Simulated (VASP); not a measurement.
Set up this calculation in VASP 6.6.1, as the native input.

```
Task                   : single point
Functional             : PBE
Potentials or basis    : VASP PAW PBE potentials, release 64 (Mn_pv)
Cutoff                 : 520 eV
k mesh                 : 24 × 24 × 14
Occupations            : gaussian, width 0.15 eV
Spin                   : no spin polarisation
Dipole correction      : no
Further INCAR settings : ALGO = Fast; EDIFF = 1e-06; NBANDS = 20
```

The structure of Mn lies in POSCAR:

```
Mn
1.0
    2.4836457705      0.0000000000      0.0000000000
   -1.2418228852      2.1509003313      0.0000000000
    0.0000000000      0.0000000000      4.0261950000
Mn
2
Direct
    0.6666666667      0.3333333333      0.7500000000
    0.3333333333      0.6666666667      0.2500000000
```

This isn't the form of Mn at room conditions, which is a 58-atom cubic cell.

The input as run:

INCAR

```
ALGO     = Fast           # electronic algorithm
EDIFF    = 1E-6           # SCF threshold, eV
ENCUT    = 520            # plane-wave cutoff, eV
GGA      = PE             # functional
ISIF     = 2              # what is computed and relaxed
ISMEAR   = 0              # smearing method
LASPH    = T              # aspherical terms in the spheres
LCHARG   = F              # write CHGCAR
LREAL    = F              # projectors in reciprocal space
LWAVE    = F              # write WAVECAR
NBANDS   = 20             # bands
NELM     = 100            # most SCF steps
PREC     = Accurate       # precision mode
SIGMA    = 0.15           # smearing width, eV
```

KPOINTS

```
k-points
0
Gamma
  24 24 14
```

Potentials or basis: VASP PAW PBE potentials, release 64 (Mn_pv).

The run is started by

```bash
$ cat potpaw_PBE.64/Mn_pv/POTCAR > POTCAR
$ mpirun -np 1 vasp_std > vasp.out
```

Results of the run:

```yaml
Pressure: -1.3 GPa
Band_gap_on_the_k_mesh: none (metal or under the smearing width)
```

Caveat: the run has no spin polarisation.

It took 3.7 min on 1 thread of AMD EPYC 7R43 64-Core Processor (Zen 3), with other jobs on the host, peak memory 0.23 GiB.
